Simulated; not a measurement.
# Si: from supercell energies to defect levels (Se on the Si site)

Theory: DFT PBE, scalar-relativistic, plane waves, PAW. (420 eV cutoff, 2×2×2 k-mesh, shifted by half a step, Gaussian smearing of 0.01 eV, collinear spin in charge +1 alone)

Host crystal, relaxed:

```cif
data_structure
_symmetry_space_group_name_H-M 'P 1'
_symmetry_Int_Tables_number 1
_cell_length_a 3.8679
_cell_length_b 3.8679
_cell_length_c 3.8679
_cell_angle_alpha 60.000
_cell_angle_beta 60.000
_cell_angle_gamma 60.000
_cell_volume 40.92
loop_
_atom_site_label
_atom_site_type_symbol
_atom_site_fract_x
_atom_site_fract_y
_atom_site_fract_z
_atom_site_occupancy
Si1 Si 0.75000 0.75000 0.75000 1
Si2 Si 0.50000 0.50000 0.50000 1
```

The Se on the Si site was set at (0.750, 0.750, 0.750) of the host cell, in a supercell of 32 sites (655 Å³), relaxed at fixed cell in each charge q, from a start with the atoms near it displaced at random. The host's Kohn–Sham gap is 0.61 eV and its static dielectric constant 13.0 (mean). For each charge: the supercell's free energy over the neutral one with q electrons exchanged at the valence band top, F(q) − F(0) + qE_v; the image-charge term; and the term that aligns the potential far from the defect with the host's.

```tsv
q	F(q) − F(0) + qE_v (eV)	image charge (eV)	alignment (eV)
+2	-1.198	0.738	0.261
+1	-0.611	0.184	0.191
0	0.000	0.000	0.000
```

Q: Add the terms and find the levels between neighbouring charges, ε(q/q′) = [A(q′) − A(q)]/(q − q′), with and without the two corrections.

A: A(q): -0.199 eV for +2, -0.236 eV for +1, 0.000 eV for 0.
```json
{"level": "(+2/+1)", "corrected (eV over E_v)": "-0.04", "uncorrected (eV)": "0.59"}
{"level": "(+1/0)", "corrected (eV over E_v)": "0.24", "uncorrected (eV)": "0.61"}
```

As a check, a point charge in a simple cubic cell of this volume has q²αe²/(2εL) = 0.181 q² eV (e² = 14.40 eV Å, α = 2.837, L = 8.68 Å); the shape of the real cell can change it somewhat. The term grows as q², so it pushes donor levels down and acceptor levels up. The program doubts the alignment for q = +2, +1, so levels beside it are uncertain by about that term.

Q: Which of these charges is lowest with the Fermi level at the valence band top, at mid-gap and at the conduction band bottom?

A: The line A(q) + qE_F that lies lowest gives the charge: +1 at E_F = 0.00 eV, 0 at E_F = 0.30 eV, 0 at E_F = 0.61 eV. (+2/+1) falls outside this Kohn–Sham gap, so the change of charge isn't reached within it; the real gap is usually wider and may hold a localised level, while a level that comes from a carrier in the host's bands only marks the band edge and moves with it. Without the alignment that the program doubts, the level (+2/+1) would lie at 0.03 eV, inside the gap, so these runs don't decide whether the defect changes charge there. Charges beyond those computed could lie lower near the band edges.

Q: The neutral defect forms at 1.01 eV with atoms taken from and returned to the elements. What are the formation energies at those three Fermi levels, and what share of sites would hold the defect at 1200 K with E_F at mid-gap, if the host still stood at that temperature?

A: E_f = E_f(0) + A(q) + qE_F = 0.78, 1.01, 1.01 eV. In the dilute limit the share is exp(−E_f/k_BT) = exp(−1.015/0.1034) = 5.5×10⁻⁵, leaving out degeneracy and vibrational entropy. Both elements stand at their elemental potentials, a limit that the host or competing compounds often put out of reach. The small cell and the narrow Kohn–Sham gap leave errors of tenths of an eV or more, which change the share by orders of magnitude.

Cost: 4 runs of about 18 core-minutes in all, on Intel Xeon Processor @ 2.10GHz (Emerald Rapids) (shared hosts).